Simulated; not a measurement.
# TaN: how the free axis answers a strain

TaN, P6/mmm, a = 5.239 Å, c = 2.905 Å. This isn't the usual stable structure of the compound. The program: r2SCAN, PAW, 500 eV, Γ-centred 12×12×12 mesh on 6 atoms, Gaussian smearing 0.10 eV; no spin polarisation. Series: biaxial strain in the a-b plane, c and atoms relaxed; x is the strain in per cent. y is the change of c in per cent of 2.905 Å.

| x (%) | y (%) |
| --- | --- |
| -6.0 | 4.34 |
| -4.0 | 2.58 |
| -2.0 | 1.15 |
| 0.0 | 0.00 |
| 2.0 | -0.95 |
| 4.0 | -1.77 |
| 6.0 | ? |

Question: Fit y = c1 x + c2 x² to the other rows, say what c1 measures, and predict the missing y.

Answer: Least squares on the rows shown. y = −0.5466 x + 0.02822 x². With no stress along c, c1 = −2C13/C33 = -0.547. With a term in x³ added, the coefficient of x becomes -0.5203, 5 % less, which shows how far this figure hangs on the form. At x = 6.0 the fit asked for gives -2.26 %. The run gave -2.50 %, so the fit is 0.24 % too high, 3.5 % of the span of the series, against an rms of 0.05 % on the fitted rows. The row lies outside the fitted range. With a term in x³ added, a fit to the same known rows predicts -2.52 %, so most of the miss is curvature that the known rows already hold.

Spin–orbit coupling is left out, which can shift energies with elements as heavy as these.

Cost: 7 runs of about 11 core-minutes in all, on Intel Xeon Platinum 8488C (Sapphire Rapids) (shared hosts).